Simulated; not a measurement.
## YN: the effect of functional

YN:

```
Y N
1.0
     0.00000    2.68284    2.68284
     2.68284    0.00000    2.68284
     2.68284    2.68284    0.00000
Y N
1 1
Cartesian
  0.0000 0.0000 0.0000
  1.3414 1.3414 1.3414
```

The cell comes from a database or a generator and needn't be the stable form of this composition.

The cell isn't the ideal one: volume scaled by 1.04.

Alike in all runs:

| Quantity | Value |
| --- | --- |
| Program | unnamed code |
| Task | single point |
| Potentials or basis | all-electron LAPW, scalar-relativistic |
| Basis error allowed | 0.001 eV/atom |
| k mesh | 9 × 9 × 9 |
| Occupations | fermi-dirac, width 0.05 eV |
| Spin | no spin polarisation |

```csv
functional,cutoff,gap on the mesh (eV),pressure (GPa)
LDA,266 eV (chosen from the basis error),1.92,-10.6
PBEsol,267 eV (chosen from the basis error),?,?
r2SCAN,267 eV (chosen from the basis error),2.43,-5.9
```

Task: What does the run with functional PBEsol give?

Result: gap on the mesh 1.90 eV; pressure -8.1 GPa.

Caveats: an odd mesh through Γ misses points on the zone boundary, where band edges often lie.

Wall times with 2 atoms in the input: PBEsol single point, 15 s; LDA single point, 16 s; r2SCAN single point, 17 s. They ran on one thread of Arm Neoverse V1. This isn't a like-for-like benchmark. The hosts were shared, and the program was a development build.
